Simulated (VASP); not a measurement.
**Be5Au: single point with PBE**

Be5Au:

```
Be Au
1.0
     0.00000    3.04850    3.04850
     3.04850    0.00000    3.04850
     3.04850    3.04850    0.00000
Be Au
5 1
Direct
  0.37520 0.87441 0.37520
  0.37520 0.37520 0.87441
  0.37520 0.37520 0.37520
  0.87441 0.37520 0.37520
  0.75000 0.75000 0.75000
  0.00000 0.00000 0.00000
```

```yaml
Program: VASP 6.6.1
Task: single point
Functional: PBE
Potentials_or_basis: VASP PAW PBE potentials, release 64 (Be, Au)
Cutoff: 520 eV
k_mesh: 8 × 8 × 8
Occupations: fermi-dirac, width 0.05 eV
Spin: no spin polarisation
Dipole_correction: no
Further_INCAR_settings: ALGO = Fast; EDIFF = 1e-06; NBANDS = 20
```

```
Pressure               : 1.1 GPa
Largest force          : 0.028 eV/Å
Band gap on the k mesh : none (metal or under the smearing width)
```

Forces in eV/Å, atoms in the order of the input:
```
Be  -0.016  0.016 -0.016
Be  -0.016 -0.016  0.016
Be   0.016  0.016  0.016
Be   0.016 -0.016 -0.016
Be   0.000  0.000  0.000
Au   0.000  0.000  0.000
```

Levels at points of the mesh, in eV from the Fermi level:
| k point | band 8 | band 9 | band 10 | band 11 | band 12 | band 13 |
| --- | --- | --- | --- | --- | --- | --- |
| (0.00, 0.00, 0.00) | -1.43 | -1.43 | -1.43 | 1.45 | 1.76 | 1.76 |
| (0.50, 0.00, 0.00) | -3.82 | -2.67 | -2.67 | 0.78 | 0.78 | 1.72 |
| (0.50, 0.50, 0.00) | -4.88 | -4.88 | -3.54 | -1.64 | 4.27 | 5.10 |

It took 26 s on 1 thread of Intel(R) Xeon(R) Platinum 8488C (Sapphire Rapids) (shared host), peak memory 0.19 GiB.

Spin-orbit coupling is left out, which matters for the levels of Au.
